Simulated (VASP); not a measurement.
## NaHF2: equation of state with PBE

NaHF2:

```
Na F H
1.0
     1.73700    1.00286    4.58333
    -1.73700    1.00286    4.58333
     0.00000   -2.00571    4.58333
Na F H
1 2 1
Cartesian
  0.0000 0.0000 0.0000
  0.0000 0.0000 8.0080
  0.0000 0.0000 5.7420
  0.0000 0.0000 6.8750
```

| Property | Result |
| --- | --- |
| Program | VASP 6.6.1 |
| Task | equation of state |
| Functional | PBE |
| Potentials or basis | VASP PAW PBE potentials, release 64 (Na_pv, F, H) |
| Cutoff | 520 eV |
| k mesh | 9 × 9 × 9 |
| Occupations | fermi-dirac, width 0.05 eV |
| Spin | no spin polarisation |

```json
{
 "Equilibrium volume": "12.51 Å³/atom",
 "Bulk modulus at fixed shape and positions": "47 GPa",
 "Pressure derivative of the bulk modulus": "4.1"
}
```

Energy against volume, from the lowest point:
```
volume (Å³/atom)  energy (meV/atom)
          11.257              22.14
          11.497              13.95
          11.736               7.85
          11.976               3.59
          12.216               1.02
          12.455               0.00
          12.695               0.35
```

All runs of the series together: 13 min on 1 thread of Intel(R) Xeon(R) Platinum 8488C (Sapphire Rapids) (shared host).

Caveat: the cell was scaled at fixed shape and fractional positions, which overstates the stiffness of a crystal with free parameters, most of all of layers and chains.
